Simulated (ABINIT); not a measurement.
Runs of ABINIT 10.8.3 (patched build) on InBi. The structure is tetragonal, space group P4/nmm (No. 129). The conventional cell has a = 4.959 Å, b = 4.959 Å, c = 4.840 Å, α = 90.00°, β = 90.00°, γ = 90.00°. Bi (site symmetry 4mm) is surrounded by 4 In at 3.12 Å. Around In (site symmetry -4m2) lie 4 Bi at 3.12 Å and 4 In at 3.51 Å. 

| task | potentials or basis | k mesh | cutoff (eV) | fine-grid cutoff | mesh quality | gap on the mesh (eV) | largest force (eV/Å) |
| --- | --- | --- | --- | --- | --- | --- | --- |
| single point | JTH PAW LDA v2.0 | 2 × 2 × 2 | 463 | 925.187 eV | coarse | none | 0.14 |
| single point | JTH PAW LDA v2.0 | 5 × 5 × 5 | 463 | 925.187 eV | not flagged | none | - |
| single point | JTH PAW LDA v2.0 | 4 × 4 × 4 | 463 | 925.187 eV | not flagged | none | (a) |
| band structure | JTH PAW LDA v2.0 sp | 6 × 6 × 6 | 408 | 816.342 eV | not flagged | none | 0.09 |

Alike in all rows: level LDA; no spin polarisation; cell as given; smearing fermi-dirac 0.05 eV.

**Question.** Estimate the missing entries.

**Answer.** (a) 0.05.

Caveats: some runs use coarse meshes; spin-orbit coupling is left out, which moves the levels of the heavy elements; this set keeps more shells in the core, which shifts pressures and gaps (some runs).

A k mesh can miss the band edges, and the runs leave out spin-orbit coupling on Bi, In.

A gap of «none» marks a metal or a gap under the smearing width.

Not every run made on this cell is shown here.

Wall time of the runs with 4 atoms in the input: LDA band structure, 25 s; LDA single point (3 runs), 6.7 to 39 s each. They ran on one thread of AMD EPYC 9R45 (Zen 5). Launch command: `abinit run.abi > log 2>&1`. This isn't a like-for-like benchmark. The hosts were shared with other jobs, which can slow a run.
